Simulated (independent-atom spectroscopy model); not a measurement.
**Simulated characterisation of LiLa₂HO₃**

Density 6.302 g/cm³ (from a DFT-relaxed cell); formula mass 334 g/mol; mass fractions Li 2.1 %, La 83.2 %, H 0.3 %, O 14.4 %.

**Electron mean free paths.** Calculated: TPP-2M for λ, Dirac partial waves of free atoms for elastic scattering, and the effective attenuation length L = λ(1 − 0.738 ω), ω being the single-scattering albedo. The TPP-2M gap parameter is set to 0, which shortens the paths if the solid is an insulator. Both formulas are extrapolated above 2 keV.

TPP-2M valence count per formula unit: 38; free-electron plasmon energy 24.4 eV.

```
energy (eV)  inelastic λ (nm)  elastic (nm)  transport (nm)  albedo  attenuation length (nm)
        222             0.666         0.383            1.48   0.311                    0.513
        300             0.791         0.450            1.82   0.303                    0.614
        472              1.06         0.570            2.69   0.282                    0.838
        500              1.10         0.587            2.82   0.281                    0.873
       3000              4.31          1.67            24.2   0.151                     3.83
       5000              6.55          2.31            49.8   0.116                     5.99
       8000              9.70          3.16             100   0.088                     9.07
      10000              11.7          3.66             139   0.078                     11.0
```

**Electron-excited X-ray lines.** Simulated for a thin foil from relativistic binary-encounter-Bethe cross sections with tabulated yields, Coster-Kronig feeding and branching; no absorption or detector response. Only a fixed set of main lines is modelled (Kα, Kβ; from Sc Lℓ, Lη, Lα, Lβ1-4,6,15, Lγ1-3; from Gd Mα and Mβ, which are rough), and Siegbahn partners within 80 eV are merged at their weighted mean. Lines under 0.5 % are left out.

Conditions: 80 keV beam, spectrum up to 20 keV.

```
energy (keV)  assignment  relative intensity
       0.525     O Kα1,2                96.4
       4.121       La Lℓ                 3.9
       4.529       La Lη                 1.2
       4.649    La Lα1,2               100.0
       5.042      La Lβ1                43.9
       5.062      La Lβ4                 6.7
       5.143      La Lβ3                10.3
       5.212      La Lβ6                0.89
       5.384   La Lβ2,15                16.3
       5.792      La Lγ1                 7.3
       6.069    La Lγ2,3                 4.0
```

**X-ray fluorescence.** Calculated with the Sherman equation for a thick sample under monochromatic light: primary fluorescence only, ideal detector. Only a fixed set of main lines is modelled (Kα, Kβ; from Sc Lℓ, Lη, Lα, Lβ1-4,6,15, Lγ1-3; from Gd Mα and Mβ, which are rough), and Siegbahn partners within 80 eV are merged at their weighted mean. Lines under 1 keV or 0.3 % are left out.

Conditions: 12 keV photons, incidence 60°, take-off 40° from the surface.

```
energy (keV)  assignment  relative intensity  depth (μm)
       4.121       La Lℓ                 3.0         2.3
       4.529       La Lη                 1.5         2.8
       4.649    La Lα1,2               100.0         3.0
       5.042      La Lβ1                66.3         3.5
       5.062      La Lβ4                11.2         3.5
       5.143      La Lβ3                17.7         3.6
       5.212      La Lβ6                 1.1         3.7
       5.384   La Lβ2,15                21.6         3.9
       5.792      La Lγ1                 6.5         2.0
       6.069    La Lγ2,3                 3.3         1.7
```

The depth is the 1/e sampling depth of each line in this geometry.
